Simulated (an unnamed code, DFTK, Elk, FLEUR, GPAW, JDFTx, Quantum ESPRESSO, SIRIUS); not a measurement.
## Li2S: programs and potentials compared

```xyz
3
Lattice="0.0000 2.8445 2.8445 2.8445 0.0000 2.8445 2.8445 2.8445 0.0000" Properties=species:S:1:pos:R:3 pbc="T T T"
S     0.0000    0.0000    0.0000
Li    4.2668    4.2668    4.2668
Li    1.4223    1.4223    1.4223
```

Alike in all runs: task equation of state; functional PBE; k mesh 8 × 8 × 8; occupations fermi-dirac, width 0.05 eV; no spin polarisation; no spin-orbit coupling.

```csv
program and potentials,plane-wave cutoff (eV),notes,equilibrium volume (Å³/atom),bulk modulus (GPa)
"SIRIUS, PseudoDojo 0.4.1 PBE standard (scalar relativistic)",1030,-,15.48,40.7
"DFTK, PseudoDojo SR PBE 0.4.1 standard (PBE)",1007,-,15.48,40.7
"GPAW, GPAW PAW data sets (gpaw-data 1.2.1)",800,-,15.69,41.5
"Quantum ESPRESSO, SSSP 1.3 efficiency PBE",748,-,15.48,40.6
"JDFTx, PseudoDojo-SR-PBE-0.5-standard",1007,-,15.48,40.7
"FLEUR, all-electron, FLAPW",-,-,15.48,40.6
"unnamed code, all-electron LAPW, scalar-relativistic",-,-,15.48,40.6
"Elk, all-electron APW+lo, large basis",-,-,15.48,40.6
```

The equilibrium volume spans 15.48 (Quantum ESPRESSO, SSSP 1.3 efficiency PBE) to 15.69 Å³/atom (GPAW, GPAW PAW data sets (gpaw-data 1.2.1)), with all-electron results at 15.48. The bulk modulus spans 40.6 (FLEUR, all-electron, FLAPW) to 41.5 GPa (GPAW, GPAW PAW data sets (gpaw-data 1.2.1)), with all-electron results at 40.6.

Differences between rows come from potentials, basis sets and numerical settings, since the functional is the same but for its coding. Runs on potential files found faulty are left out.

Time and hardware: PBE equation of state in the unnamed code, 13 s on 2 threads. The times give a sense of scale. The hosts were shared, so the times are rough. The unnamed code was a development build. The version of Quantum ESPRESSO was 7.5.
